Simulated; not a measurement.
**InGaP2: shifting one sublattice**

The task, for InGaP2: measure how stiffly every In atom is held.

Computed with an electronic-structure code (DFT r2SCAN, scalar-relativistic, plane waves, PAW, unless a step's input says otherwise).

### Step 1. The structure to begin with

The structure is trigonal, space group R3m (No. 160). Conventional cell: a = 4.055 Å, b = 4.055 Å, c = 19.903 Å, α = 90.00°, β = 90.00°, γ = 120.00°. Around In (site symmetry 3m) lie 4 P at 2.52 to 2.58 Å. Ga (site symmetry 3m) has 4 P at 2.38 to 2.45 Å in its first shell of neighbours. P (site symmetry 3m) is surrounded by 1 Ga at 2.38 Å and 3 In at 2.52 Å. P (site symmetry 3m) has 3 Ga at 2.45 Å and 1 In at 2.58 Å in its first shell of neighbours.

Structure file:

```xyz
4
Lattice="2.0274 1.1705 6.6343 -2.0274 1.1705 6.6343 0.0000 -2.3410 6.6343" Properties=species:S:1:pos:R:3 pbc="T T T"
In    0.0000    0.0000    9.9564
Ga    0.0000    0.0000    0.0044
P     0.0000    0.0000    2.3799
P     0.0000    0.0000   12.5381
```

It goes back to an entry of the Materials Project, which need not be the stable form.

The cell is taken as given, not relaxed at this level.

### Step 2. The reference cell

The reference gives a free energy of -10922.0414 eV, pressure -1.94 GPa, largest force 0.049 eV/Å and gap on the mesh 0.95 eV. It was computed beforehand with the settings of the runs below.

### Step 3. Next: shifting one sublattice

Every In atom is moved by x along the Cartesian unit vector (0.000, -0.928, -0.373); the cell and all other atoms stay fixed. Forces below are components along that vector, summed over the moved atoms.

### Step 4. x = -0.200 Å

The input, input.yaml:

```yaml
crystal:
  lattice:
    - [2.0273717651, 1.1705036343, 6.6343427726]
    - [-2.0273717651, 1.1705036343, 6.6343427726]
    - [0.0, -2.3410072687, 6.6343427726]
  atoms:
    - { symbol: In, position: [0.5304172286, 0.5304172286, 0.4511620467] }
    - { symbol: Ga, position: [0.000219, 0.000219, 0.000219] }
    - { symbol: P, position: [0.119575, 0.119575, 0.119575] }
    - { symbol: P, position: [0.629958, 0.629958, 0.629958] }
basis:
  ecutwfc: 500
kpoints:
  mp_grid: { grid: [12, 12, 12] }
hamiltonian:
  xc: r2scan
scf:
  occupations: { method: gaussian, width: 0.05 }
output:
  forces: true
  stress: true
  eigenvalues: true
```

The run is started by

```
$ dft run input.yaml --threads 1 --pin off --max-ram 2560MiB --backend cpu --events-out ev --progress --plain --runs-dir out
```

Output, shortened:

```text
Warning: RAYON_NUM_THREADS=1 ignored (pool sized by the plan → 1); use --threads N
[...]
Pseudopotentials: kind: paw
Pseudopotential: In, paw, valence charge 13, recommended cutoff 500 eV (meta_gga), In.paw
Pseudopotential: Ga, paw, valence charge 13, recommended cutoff 500 eV (meta_gga), Ga.paw
Pseudopotential: P, paw, valence charge 5, recommended cutoff 500 eV (meta_gga), P.paw
Functional definition: r2SCAN
[...]
Crystal: 4 atoms, lattice volume = 94.462 Å³
Basis set: ecut = 500 eV, 2437 PW (Γ), FFT grids on a1−a3, a2−a3, a3, exchange–correlation on 120×120×216 points (64 copies of the dense FFT grid, shifted against one another)
Bands: 22, of which v1, the nominal top of the filled ones, is band 18 counted from 1 (17 counted from 0)
Symmetry: 2 space group operations
Space group: Cm (ITA 8), of the structure as read, at distance tolerance 4.6e-5 Å
k-points: 476 of 1728 (time reversal used)
[...]
SCF iter   1: F=—  HF=-10921.892859 eV  |F-HF|=—  |Δ(HF+E_count)|=         —  Δρ=7.68e-3  dr2=4.13e-2  dr2_τ=1.70e-2  ethr=1.77e-3  ⟨swp⟩=6.3  Hψ=56125  notcnv=0
[...]
SCF iter   7: F=-10921.903498 eV  HF=-10921.903498 eV  |F-HF|=8.84e-9  |Δ(HF+E_count)|=   1.17e-7  Δρ=5.39e-6  dr2=3.12e-8  dr2_τ=2.43e-9  ethr=2.78e-10  ⟨swp⟩=8.3  Hψ=56748  notcnv=0
[...]
SCF converged after 7 iterations
Free energy (F): -10921.903498 eV
[...]
E sigma→0 (E₀):  -10921.903498 eV
Fermi energy:    7.066080 eV
[...]
--- Forces (eV/Å), atoms counted from 1 ---
  atom   1  In     0.00000000    -1.09563221    -0.56560803
  atom   2  Ga    -0.00000000    -0.02336051     0.20505466
  atom   3  P     -0.00000000     1.08421708     0.05530755
  atom   4  P     -0.00000000     0.03478616     0.30523634
[...]
--- Stress (GPa, compression-positive) ---
       -0.430139       0.000000       0.000000
        0.000000      -3.869404      -1.102093
        0.000000      -1.102093      -0.755064
  P = ⅓ Tr σ = -1.6849 GPa (-16.849 kbar)
--- Band table (eV; the first three rows and the last of 476) ---
  k-point 0: bands = ["-8.7679", "-8.7091", "-8.7083", "-8.6420", "-8.6358", "-8.2860", "-8.2092", "-8.1836", "-8.0474", "-8.0460", "-5.8349", "-3.9083", "0.0963", "5.1029", "5.2496", "6.1829", "6.3582", "6.8026", "7.3295", "8.5593", "10.4327", "10.5732"]
[...]
```

Wall time 2.8 min (1 thread of Intel Xeon Platinum 8488C (Sapphire Rapids), shared host); peak memory 1.3 GiB.

### Step 5. Point x = 0.150 Å

Changes to input.yaml since step 4:

```diff
@@ -6,3 +6,3 @@
   atoms:
-    - { symbol: In, position: [0.5304172286, 0.5304172286, 0.4511620467] }
+    - { symbol: In, position: [0.4776193286, 0.4776193286, 0.537060715] }
     - { symbol: Ga, position: [0.000219, 0.000219, 0.000219] }
```

The run is started by

```
$ dft run input.yaml --threads 1 --pin off --max-ram 2560MiB --backend cpu --events-out ev --progress --plain --runs-dir out
```

Output, shortened:

```text
Warning: RAYON_NUM_THREADS=1 ignored (pool sized by the plan → 1); use --threads N
[...]
Pseudopotentials: kind: paw
Pseudopotential: In, paw, valence charge 13, recommended cutoff 500 eV (meta_gga), In.paw
Pseudopotential: Ga, paw, valence charge 13, recommended cutoff 500 eV (meta_gga), Ga.paw
Pseudopotential: P, paw, valence charge 5, recommended cutoff 500 eV (meta_gga), P.paw
Functional definition: r2SCAN
[...]
Crystal: 4 atoms, lattice volume = 94.462 Å³
Basis set: ecut = 500 eV, 2437 PW (Γ), FFT grids on a1−a3, a2−a3, a3, exchange–correlation on 120×120×216 points (64 copies of the dense FFT grid, shifted against one another)
Bands: 22, of which v1, the nominal top of the filled ones, is band 18 counted from 1 (17 counted from 0)
Symmetry: 2 space group operations
Space group: Cm (ITA 8), of the structure as read, at distance tolerance 4.6e-5 Å
k-points: 476 of 1728 (time reversal used)
[...]
SCF iter   1: F=—  HF=-10921.908872 eV  |F-HF|=—  |Δ(HF+E_count)|=         —  Δρ=7.58e-3  dr2=3.72e-2  dr2_τ=1.74e-2  ethr=1.77e-3  ⟨swp⟩=6.2  Hψ=56296  notcnv=0
[...]
SCF iter   7: F=-10921.921124 eV  HF=-10921.921124 eV  |F-HF|=9.92e-9  |Δ(HF+E_count)|=   7.21e-8  Δρ=5.12e-6  dr2=3.01e-8  dr2_τ=2.39e-9  ethr=2.78e-10  ⟨swp⟩=8.3  Hψ=56696  notcnv=0
[...]
SCF converged after 7 iterations
Free energy (F): -10921.921124 eV
[...]
E sigma→0 (E₀):  -10921.921124 eV
Fermi energy:    7.000849 eV
[...]
--- Forces (eV/Å), atoms counted from 1 ---
  atom   1  In    -0.00000000     1.56875576     0.73586667
  atom   2  Ga     0.00000000     0.02385244    -0.06151303
  atom   3  P      0.00000000    -1.53384992    -0.38146659
  atom   4  P      0.00000000    -0.05877062    -0.29290632
[...]
--- Stress (GPa, compression-positive) ---
       -3.181342      -0.000000       0.000000
       -0.000000       1.314133       1.672859
        0.000000       1.672858      -2.271341
  P = ⅓ Tr σ = -1.3795 GPa (-13.795 kbar)
--- Band table (eV; the first three rows and the last of 476) ---
[... band rows left out ...]
[...]
```

Run time: 2.9 min. Hardware: 1 thread of Intel Xeon Platinum 8488C (Sapphire Rapids), shared host; peak memory 1.3 GiB.

### Step 6. x = -0.100 Å

Changes to input.yaml since step 5:

```diff
@@ -6,3 +6,3 @@
   atoms:
-    - { symbol: In, position: [0.4776193286, 0.4776193286, 0.537060715] }
+    - { symbol: In, position: [0.5153321143, 0.5153321143, 0.4757045234] }
     - { symbol: Ga, position: [0.000219, 0.000219, 0.000219] }
```

The run is started by

```
$ dft run input.yaml --threads 1 --pin off --max-ram 2560MiB --backend cpu --events-out ev --progress --plain --runs-dir out
```

Output, shortened:

```text
Warning: RAYON_NUM_THREADS=1 ignored (pool sized by the plan → 1); use --threads N
[...]
Pseudopotentials: kind: paw
Pseudopotential: In, paw, valence charge 13, recommended cutoff 500 eV (meta_gga), In.paw
Pseudopotential: Ga, paw, valence charge 13, recommended cutoff 500 eV (meta_gga), Ga.paw
Pseudopotential: P, paw, valence charge 5, recommended cutoff 500 eV (meta_gga), P.paw
Functional definition: r2SCAN
[...]
Crystal: 4 atoms, lattice volume = 94.462 Å³
Basis set: ecut = 500 eV, 2437 PW (Γ), FFT grids on a1−a3, a2−a3, a3, exchange–correlation on 120×120×216 points (64 copies of the dense FFT grid, shifted against one another)
Bands: 22, of which v1, the nominal top of the filled ones, is band 18 counted from 1 (17 counted from 0)
Symmetry: 2 space group operations
Space group: Cm (ITA 8), of the structure as read, at distance tolerance 4.6e-5 Å
k-points: 476 of 1728 (time reversal used)
[...]
SCF iter   1: F=—  HF=-10921.992359 eV  |F-HF|=—  |Δ(HF+E_count)|=         —  Δρ=7.68e-3  dr2=4.02e-2  dr2_τ=1.67e-2  ethr=1.77e-3  ⟨swp⟩=6.3  Hψ=55786  notcnv=0
[...]
SCF iter   7: F=-10922.003177 eV  HF=-10922.003177 eV  |F-HF|=7.41e-9  |Δ(HF+E_count)|=   1.34e-7  Δρ=5.38e-6  dr2=3.17e-8  dr2_τ=2.34e-9  ethr=2.78e-10  ⟨swp⟩=8.3  Hψ=56863  notcnv=0
[...]
SCF converged after 7 iterations
Free energy (F): -10922.003177 eV
[...]
E sigma→0 (E₀):  -10922.003177 eV
Fermi energy:    7.003260 eV
[...]
--- Forces (eV/Å), atoms counted from 1 ---
  atom   1  In     0.00000000    -0.66504849    -0.30263018
  atom   2  Ga    -0.00000000    -0.01345447     0.12266358
  atom   3  P     -0.00000000     0.65432927     0.05313397
  atom   4  P     -0.00000000     0.02418099     0.12681999
[...]
--- Stress (GPa, compression-positive) ---
       -1.155144       0.000000       0.000000
        0.000000      -3.177518      -0.685519
        0.000000      -0.685519      -1.394496
  P = ⅓ Tr σ = -1.9091 GPa (-19.091 kbar)
--- Band table (eV; the first three rows and the last of 476) ---
[... band rows left out ...]
[...]
```

Wall time 2.8 min (1 thread of Intel Xeon Platinum 8488C (Sapphire Rapids), shared host); peak memory 1.3 GiB.

### Step 7. At x = 0.050 Å

Changes to input.yaml since step 6:

```diff
@@ -6,3 +6,3 @@
   atoms:
-    - { symbol: In, position: [0.5153321143, 0.5153321143, 0.4757045234] }
+    - { symbol: In, position: [0.4927044429, 0.4927044429, 0.5125182383] }
     - { symbol: Ga, position: [0.000219, 0.000219, 0.000219] }
```

The run is started by

```
$ dft run input.yaml --threads 1 --pin off --max-ram 2560MiB --backend cpu --events-out ev --progress --plain --runs-dir out
```

Output, shortened:

```text
[...]
SCF converged after 7 iterations
Free energy (F): -10922.029045 eV
[...]
E sigma→0 (E₀):  -10922.029045 eV
Fermi energy:    6.957049 eV
[...]
--- Forces (eV/Å), atoms counted from 1 ---
  atom   1  In    -0.00000000     0.43782592     0.23519456
  atom   2  Ga    -0.00000000     0.00763505     0.00900462
  atom   3  P      0.00000000    -0.42860592    -0.11096101
  atom   4  P      0.00000000    -0.01685624    -0.13325516
[...]
--- Stress (GPa, compression-positive) ---
       -2.365644      -0.000000       0.000000
       -0.000000      -1.085318       0.462289
        0.000000       0.462289      -2.088195
  P = ⅓ Tr σ = -1.8464 GPa (-18.464 kbar)
--- Band table (eV; the first three rows and the last of 476) ---
  k-point 0: bands = ["-8.6878", "-8.6207", "-8.6206", "-8.5546", "-8.5530", "-8.2838", "-8.2381", "-8.2219", "-8.0699", "-8.0696", "-5.8376", "-3.9777", "0.2442", "5.2348", "5.2871", "6.3086", "6.3939", "6.4901", "7.4240", "8.4286", "10.5741", "10.6055"]
[...]
```

Run time: 2.9 min. Hardware: 1 thread of Intel Xeon Platinum 8488C (Sapphire Rapids), shared host; peak memory 1.3 GiB.

### Step 8. Results of the scan

The scan, with free energies counted from the undisturbed cell:

| x (Å) | ΔE (meV/cell) | force on the moved atoms (eV/Å) | pressure (GPa) | gap on the mesh (eV) |
| --- | --- | --- | --- | --- |
| -0.200 | 137.9 | 1.228 | -1.7 | 0.53 |
| -0.100 | 38.2 | 0.730 | -1.9 | 0.74 |
| 0.000 | 0.0 | -0.012 | -1.9 | 0.95 |
| 0.050 | 12.3 | -0.494 | -1.8 | 0.93 |
| 0.150 | 120.2 | -1.730 | -1.4 | 0.91 |

### Step 9. Summary of results

| quantity | value |
| --- | --- |
| force constant along x, from the points at -0.100, 0 and 0.050 Å | 8.90 eV/Å² |

**Reading.** Near the site the force constant is 8.90 eV/Å²; for the mass of In against a rigid frame that is a vibration of about 145 cm⁻¹. The undisturbed cell stays the lowest of the sampled points. The gap on the mesh stays between 0.53 and 0.95 eV.

Spin-orbit coupling is left out, though the cell holds In; it can move the gap.
